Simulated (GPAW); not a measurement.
# Au (Fm-3m) in GPAW: settings compared, part 2 of 2

GPAW 26.7.0.

### 5 Band structure, BP86, spin-orbit coupling, no magnetisation

File run.py:

```python
import numpy as np
from ase import Atoms
from ase.dft.bandgap import bandgap
from ase.io import write
from ase.units import GPa
from gpaw import GPAW, PW, setup_paths
from gpaw.spinorbit import soc_eigenstates

setup_paths.insert(0, '.')

atoms = Atoms(['Au'],
              cell=[[0.0, 2.035, 2.035],
                    [2.035, 0.0, 2.035],
                    [2.035, 2.035, 0.0]],
              scaled_positions=[[0.0, 0.0, 0.0]],
              pbc=True)

calc = GPAW(mode=PW(600),
            xc='GGA_X_B88+GGA_C_P86',
            kpts={'size': (11, 11, 11), 'gamma': True},
            occupations={'name': 'fermi-dirac', 'width': 0.05},
            nbands=14,
            convergence={'density': 1e-05, 'energy': 1e-05},
            maxiter=150,
            txt='gpaw.txt')
atoms.calc = calc
energy = atoms.get_potential_energy()
forces = atoms.get_forces()
stress = atoms.get_stress()
calc.write('gs.gpw')
write('result.traj', atoms)
print(f'Energy: {energy:.6f} eV')
print('Forces (eV/A):')
print(forces.round(4))
print('Stress (GPa):', (stress / GPa).round(3))
print('Fermi level:', round(calc.get_fermi_level(), 4), 'eV')
print(f'Gap: {bandgap(calc)[0]:.4f} eV, direct: {bandgap(calc, direct=True)[0]:.4f} eV')

path = atoms.cell.bandpath('GXWKGLUWLK,UX', npoints=60, eps=1e-4)
bs_calc = calc.fixed_density(kpts=path, symmetry='off', nbands=21,
                             convergence={'bands': 'CBM+6.0', 'eigenstates': 1e-6}, txt='bands.txt')
bs = bs_calc.band_structure()
bs.write('bs.json')
print(f'Gap on the path: {bandgap(bs_calc)[0]:.4f} eV')

soc = soc_eigenstates(bs_calc, theta=0, phi=0)
np.savetxt('soc_bands.dat', soc.eigenvalues(), fmt='%.4f')
mesh = soc_eigenstates('gs.gpw', theta=0, phi=0)
np.savetxt('soc_mesh.dat', mesh.eigenvalues(), fmt='%.4f')
print('Fermi level with spin-orbit coupling:', round(mesh.fermi_level, 4), 'eV')
```

Started as:

```console
gpaw-setup -f GGA_X_B88+GGA_C_P86 Au
OMP_NUM_THREADS=1 python run.py
```

The run converged. Its results:

| Property | Result |
| --- | --- |
| Free energy | -2.9805 eV |
| Pressure | 15.0 GPa |
| Band gap along the path | none (metal or under the smearing width) |

Levels at the corners of the path, in eV from the Fermi level:
```tsv
point	band 8	band 9	band 10	band 11	band 12	band 13
Γ	-4.24	-3.01	-3.01	-3.01	-3.01	15.96
X	-2.13	-1.03	-1.03	0.64	0.64	5.83
W	-3.24	-1.65	-1.65	4.78	4.78	5.31
K	-3.03	-1.94	-1.94	3.72	3.73	4.63
Γ	-4.24	-3.01	-3.01	-3.01	-3.01	15.96
L	-2.39	-1.63	-1.63	-1.22	-1.22	3.14
U	-3.03	-1.94	-1.94	3.72	3.73	4.63
W	-3.24	-1.65	-1.65	4.78	4.78	5.31
L	-2.39	-1.63	-1.63	-1.22	-1.22	3.14
K	-3.03	-1.94	-1.94	3.72	3.73	4.63
U	-3.03	-1.94	-1.94	3.72	3.73	4.63
X	-2.13	-1.03	-1.03	0.64	0.64	5.83
```

Caveat: with this Au data set, volumes or pressures lay over 1.5 % or 2 GPa off other programs in two to four cells of ten; spin-orbit coupling was added after a scalar SCF, so levels and gaps hold it while energy, forces, pressure and moments don't; this program's spin-orbit splittings come out too wide for heavy elements; so large a pressure means that the cell lies far from this level's equilibrium, or that cutoff or potentials fall short.

### 6 Band structure, optB88-vdW, spin-orbit coupling, no magnetisation

File run.py:

```python
import numpy as np
from ase.dft.bandgap import bandgap
from ase.io import read, write
from gpaw import GPAW, PW
from gpaw.spinorbit import soc_eigenstates

atoms = read('Au.xyz')

calc = GPAW(mode=PW(600),
            xc={'name': 'optB88-vdW', 'backend': 'libvdwxc'},
            kpts={'size': (11, 11, 11), 'gamma': True},
            occupations={'name': 'fermi-dirac', 'width': 0.05},
            nbands=14,
            convergence={'density': 1e-05, 'energy': 1e-05},
            maxiter=150,
            legacy_gpaw=True,
            txt='gpaw.txt')
atoms.calc = calc
energy = atoms.get_potential_energy()
forces = atoms.get_forces()
calc.write('gs.gpw')
write('result.traj', atoms)
print(f'Energy: {energy:.6f} eV')
print('Forces (eV/A):')
print(forces.round(4))
print('Fermi level:', round(calc.get_fermi_level(), 4), 'eV')
print(f'Gap: {bandgap(calc)[0]:.4f} eV, direct: {bandgap(calc, direct=True)[0]:.4f} eV')

path = atoms.cell.bandpath('GXWKGLUWLK,UX', npoints=100, eps=1e-4)
bs_calc = calc.fixed_density(kpts=path, symmetry='off', nbands=21,
                             convergence={'bands': 'CBM+6.0', 'eigenstates': 1e-6}, txt='bands.txt')
bs = bs_calc.band_structure()
bs.write('bs.json')
print(f'Gap on the path: {bandgap(bs_calc)[0]:.4f} eV')

soc = soc_eigenstates(bs_calc, theta=0, phi=0)
np.savetxt('soc_bands.dat', soc.eigenvalues(), fmt='%.4f')
mesh = soc_eigenstates('gs.gpw', theta=0, phi=0)
np.savetxt('soc_mesh.dat', mesh.eigenvalues(), fmt='%.4f')
print('Fermi level with spin-orbit coupling:', round(mesh.fermi_level, 4), 'eV')
```

File Au.xyz:

```xyz
1
Lattice="0.0000000000 2.0350000000 2.0350000000 2.0350000000 0.0000000000 2.0350000000 2.0350000000 2.0350000000 0.0000000000" Properties=species:S:1:pos:R:3 pbc="T T T"
Au     0.0000000000      0.0000000000      0.0000000000
```

Potentials or basis: GPAW PAW data sets (gpaw-data 1.2.1), pw.

Started as:

```console
OMP_NUM_THREADS=1 python run.py
```

gpaw.txt:

```text
___ ___ ___ _ _ _
 |   |   |_  | | | |
 | | | | | . | | | |
 |__ |  _|___|_____|  26.7.0
 |___|_|

Input parameters:
  convergence: {density: 1e-05,
                energy: 1e-05}
  kpts: {gamma: True,
         size: (11, 11, 11)}
  maxiter: 150
  mode: {ecut: 600.0,
         name: pw}
  nbands: 14
  occupations: {name: fermi-dirac,
                width: 0.05}
  xc: {backend: libvdwxc,
       name: optB88-vdW}

System changes: positions, numbers, cell, pbc, initial_charges, initial_magmoms

Initialize ...

species:
  Au:
    name:    Gold
    Z:       79.0
    valence: 11
    core:    68
    charge:  0.0  # [|e|]
    compensation charges:
      type: gauss
      rc: 0.42  # [Å]
      lmax: 2
    cutoffs:
      filter: 2.33  # [Å]
      core: 2.81  # [Å]
    projectors
    | kind |    occ | energy [eV] | rcut [Å] |
    |------|--------|-------------|----------|
    |   6s |  1.000 |      -5.728 |    1.323 |
    |   6p |  0.000 |      -0.775 |    1.323 |
    |   5d | 10.000 |      -6.891 |    1.323 |
    |    s |        |      21.484 |    1.323 |
    |    p |        |      26.436 |    1.323 |
    |    d |        |      20.321 |    1.323 |

    Using partial waves for Au as LCAO basis

Reference energy: -516598.271109  # eV

Spin-paired calculation

Convergence criteria:
 Maximum [total energy] change in last 3 cyles: 1e-05 eV / valence electron
 Maximum integral of absolute [dens]ity change: 1e-05 electrons / valence electron
 Maximum integral of absolute [eigenst]ate change: 4e-08 eV^2 / valence electron
 Maximum number of scf [iter]ations: 150
 (Square brackets indicate name in SCF output, whereas a 'c' in
 the SCF output indicates the quantity has converged.)

Symmetries present (total): 48

  ( 1  0  0)  ( 1  0  0)  ( 1  0  0)  ( 1  0  0)  ( 1  0 -1)  ( 1  0 -1)
  ( 1  0 -1)  ( 1 -1  0)  ( 0  1  0)  ( 0  0  1)  ( 1  0  0)  ( 1 -1  0)
  ( 1 -1  0)  ( 1  0 -1)  ( 0  0  1)  ( 0  1  0)  ( 1 -1  0)  ( 1  0  0)

  ( 1  0 -1)  ( 1  0 -1)  ( 1 -1  0)  ( 1 -1  0)  ( 1 -1  0)  ( 1 -1  0)
  ( 0  1 -1)  ( 0  0 -1)  ( 1  0  0)  ( 1  0 -1)  ( 0 -1  1)  ( 0 -1  0)
  ( 0  0 -1)  ( 0  1 -1)  ( 1  0 -1)  ( 1  0  0)  ( 0 -1  0)  ( 0 -1  1)

  ( 0  1  0)  ( 0  1  0)  ( 0  1  0)  ( 0  1  0)  ( 0  1 -1)  ( 0  1 -1)
  ( 1  0  0)  ( 0  1 -1)  ( 0  0  1)  (-1  1  0)  ( 1  0 -1)  ( 0  1  0)
  ( 0  0  1)  (-1  1  0)  ( 1  0  0)  ( 0  1 -1)  ( 0  0 -1)  (-1  1  0)

  ( 0  1 -1)  ( 0  1 -1)  ( 0  0  1)  ( 0  0  1)  ( 0  0  1)  ( 0  0  1)
  ( 0  0 -1)  (-1  1  0)  ( 1  0  0)  ( 0  1  0)  ( 0 -1  1)  (-1  0  1)
  ( 1  0 -1)  ( 0  1  0)  ( 0  1  0)  ( 1  0  0)  (-1  0  1)  ( 0 -1  1)

  ( 0  0 -1)  ( 0  0 -1)  ( 0  0 -1)  ( 0  0 -1)  ( 0 -1  1)  ( 0 -1  1)
  ( 1  0 -1)  ( 0  1 -1)  ( 0 -1  0)  (-1  0  0)  ( 1 -1  0)  ( 0  0  1)
  ( 0  1 -1)  ( 1  0 -1)  (-1  0  0)  ( 0 -1  0)  ( 0 -1  0)  (-1  0  1)

[... 19 lines left out ...]
   4:     0.18181818    0.18181818    0.00000000          6/1331
   5:     0.18181818    0.18181818    0.09090909         24/1331
   6:     0.18181818    0.18181818    0.18181818          8/1331
   7:     0.27272727    0.18181818    0.09090909         24/1331
   8:     0.27272727    0.18181818    0.18181818         24/1331
   9:     0.27272727    0.27272727    0.00000000          6/1331
          ...
  55:     0.45454545    0.45454545    0.45454545          8/1331

Wave functions: Plane wave expansion
  Cutoff energy: 600.000 eV
  Number of coefficients (min, max): 537, 572
  Pulay-stress correction: 0.000000 eV/Ang^3 (de/decut=0.000000)
  Using FFTW library
  ScaLapack parameters: grid=1x1, blocksize=None
  Wavefunction extrapolation:
    Improved wavefunction reuse through dual PAW basis

Occupation numbers: Fermi-Dirac:
  width: 0.0500  # eV

Eigensolver
   Davidson(niter=2)

Densities:
  Coarse grid: 18*18*18 grid
  Fine grid: 36*36*36 grid
  Total Charge: 0.000000

Density mixing:
  Method: separate
  Backend: msr1
  Linear mixing parameter: 0.05
  old densities: 10
  Width of damping distribution: 1.1
  Damping of long wavelength oscillations: 20

Hamiltonian:
  XC and Coulomb potentials evaluated on a 36*36*36 grid
  Using the optB88 Exchange-Correlation functional
  External potential:
    NoExternalPotential

XC parameters: optB88 with libvdwxc
  Mode: serial
  Semilocal: GGA_X_OPTB88_VDW+LDA_C_PW with 2 nearest neighbor stencil
  Corresponding non-local functional: vdW-DF
  Local blocksize: 36 x 36 x 36
  PAW datasets: PBE

Number of atoms: 1
Number of atomic orbitals: 9
Number of bands in calculation: 14
Number of valence electrons: 11
Bands to converge: occupied

... initialized

Initializing position-dependent things.

Density initialized from atomic densities
Creating initial wave functions:
  9 bands from LCAO basis set
  5 bands from random numbers

       Au

Atomic positions and initial magnetic moments

Positions:
   0 Au     0.000000    0.000000    0.000000    ( 0.0000,  0.0000,  0.0000)

Unit cell:
           periodic     x           y           z      points  spacing
  1. axis:    yes    0.000000    2.035000    2.035000    18     0.1305
  2. axis:    yes    2.035000    0.000000    2.035000    18     0.1305
  3. axis:    yes    2.035000    2.035000    0.000000    18     0.1305

  Lengths:   2.877925   2.877925   2.877925
  Angles:   60.000000  60.000000  60.000000

Effective grid spacing dv^(1/3) = 0.1424

iter:   1   -58.232966
iter:   2   -58.191495   -2.16  -1.39
iter:   3   -58.011958   -2.40  -1.42
iter:   4   -58.008886   -4.33  -2.22
iter:   5   -58.007043   -4.15  -2.33
iter:   6   -58.007002   -5.70  -3.44
iter:   7   -58.007001c  -5.85  -3.99
iter:   8   -58.006999c  -6.35  -3.91
iter:   9   -58.006999c  -8.25c -4.82
iter:  10   -58.006999c  -8.88c -4.97
iter:  11   -58.006999c -10.36c -5.57c

Converged after 11 iterations.

Dipole moment: (-0.000000, -0.000000, -0.000000) |e|*Ang

Energy contributions relative to reference atoms: (reference = -516598.271109)

Kinetic:         +4.189648
Potential:       -4.303450
External:        +0.000000
XC:             -57.900150
Entropy (-ST):   -0.001034
Local:           +0.007470
SIC:             +0.000000
--------------------------
Free energy:    -58.007517
Extrapolated:   -58.006999

Non-local optB88 correlation energy: 0.313809
Semilocal GGA_X_OPTB88_VDW+LDA_C_PW energy: -67.746396
(Not including atomic contributions)
Showing only first 2 kpts
 Kpt  Band  Eigenvalues  Occupancy
  0     3      5.27118    2.00000
  0     4      6.78863    2.00000
  0     5      6.78863    2.00000
  0     6     26.18601    0.00000

  1     3      5.44712    2.00000
  1     4      6.58323    2.00000
  1     5      6.87495    2.00000
  1     6     26.58226    0.00000

Fermi level: 10.16719

No gap
No difference between direct/indirect transitions

Forces in eV/Ang:
  0 Au    0.00000    0.00000    0.00000

Writing to gs.gpw (mode='')
```

bands.txt:

```text
___ ___ ___ _ _ _
 |   |   |_  | | | |
 | | | | | . | | | |
 |__ |  _|___|_____|  26.7.0
 |___|_|

Input parameters:
  convergence: {bands: CBM+6.0,
                eigenstates: 1e-06}
  gpts: [18 18 18]
  kpts: {cell: Cell([[0.0, 2.035, 2.035], [2.035, 0.0, 2.035], [2.035, 2.035, 0.0]]),
         kpts: [[0.         0.         0.        ]
 [0.03333333 0.         0.03333333]
 [0.06666667 0.         0.06666667]
 ...
[... 174 lines left out ...]
Semilocal GGA_X_OPTB88_VDW+LDA_C_PW energy: -67.746325
(Not including atomic contributions)
Showing only first 2 kpts
 Kpt  Band  Eigenvalues  Occupancy
  0     3      5.27118    2.00000
  0     4      6.78862    2.00000
  0     5      6.78862    2.00000
  0     6     26.18602    0.00000

  1     3      5.29499    2.00000
  1     4      6.75962    2.00000
  1     5      6.80045    2.00000
  1     6     26.24134    0.00000

Fermi level: 10.16719

No gap
No difference between direct/indirect transitions
```

What came out:

```
Free energy             : -58.0075 eV
Band gap along the path : none (metal or under the smearing width)
```

Levels at the corners of the path, in eV from the Fermi level:
```csv
point,band 8,band 9,band 10,band 11,band 12,band 13
Γ,-4.30,-3.09,-3.09,-3.09,-3.09,16.00
X,-2.22,-1.13,-1.13,0.72,0.72,5.83
W,-3.31,-1.74,-1.74,4.80,4.80,5.33
K,-3.10,-2.03,-2.03,3.74,3.74,4.65
Γ,-4.30,-3.09,-3.09,-3.09,-3.09,16.00
L,-2.48,-1.72,-1.72,-1.14,-1.14,3.12
U,-3.10,-2.03,-2.03,3.74,3.74,4.65
W,-3.31,-1.74,-1.74,4.80,4.80,5.33
L,-2.48,-1.72,-1.72,-1.15,-1.14,3.12
K,-3.10,-2.03,-2.03,3.74,3.75,4.66
U,-3.10,-2.03,-2.03,3.74,3.74,4.65
X,-2.22,-1.13,-1.13,0.72,0.73,5.83
```

Caveat: spin-orbit coupling was added after a scalar SCF, so levels and gaps hold it while energy, forces, pressure and moments don't; this program's spin-orbit splittings come out too wide for heavy elements; the PAW data sets were made with another functional, which shifts forces and pressure a little.

### 7 Overview

| task | level | potentials or basis | spin | band path | band points | spin axis theta (degrees) | spin axis phi (degrees) | soc after scf | V0 of scaled cells (Å³/atom) | B0 (GPa) |
| --- | --- | --- | --- | --- | --- | --- | --- | --- | --- | --- |
| equation of state | r2SCAN | GPAW PAW data sets (gpaw-data 1.2.1), pw | off | - | - | - | - | - | - | - |
| equation of state | PBE+D3(BJ) | GPAW PAW data sets (gpaw-data 1.2.1), pw | off | - | - | - | - | - | 17.49 | 162 |
| equation of state | BP86+D3(BJ) | PAW data sets generated in the run's folder for this functional, pw | off | - | - | - | - | - | 16.80 | 191 |
| band structure | BP86 | PAW data sets generated in the run's folder for this functional, pw | SOC, no magnetisation | GXWKGLUWLK,UX | 60 | 0 | 0 | second variation | - | - |
| band structure | optB88-vdW | GPAW PAW data sets (gpaw-data 1.2.1), pw | SOC, no magnetisation | GXWKGLUWLK,UX | 100 | 0 | 0 | second variation | - | - |

Alike in all rows: cell as given; k mesh 11 × 11 × 11; cutoff (eV) 600; smearing fermi-dirac 0.05 eV.

Caveats: with this Au data set, volumes or pressures lay over 1.5 % or 2 GPa off other programs in two to four cells of ten (some runs); the PAW data sets were made with another functional, which shifts forces and pressure a little (some runs); spin-orbit coupling was added after a scalar SCF, so levels and gaps hold it while energy, forces, pressure and moments don't (some runs); this program's spin-orbit splittings come out too wide for heavy elements (some runs); the minimum lies near or beyond the end of the volumes run (some runs); so large a pressure means that the cell lies far from this level's equilibrium, or that cutoff or potentials fall short (some runs).

Absolute energies hang on the potentials; compare differences alone.

### 8 How close it comes

Step 3. A measured bulk modulus of Au is 167 GPa (quoted in “Exploring toroidal anvil profiles for larger sample volumes above 4 Mbar”, 2024, pmc:11102561); the calculated 162 GPa misses it by -3.2 %. The fit is for a static lattice scaled at fixed shape and fixed fractional positions.

Step 4. Against the measured bulk modulus of Au, 167 GPa (quoted in “Exploring toroidal anvil profiles for larger sample volumes above 4 Mbar”, 2024, pmc:11102561), the calculated 191 GPa is off by +14.5 %. The fit is for a static lattice scaled at fixed shape and fixed fractional positions.
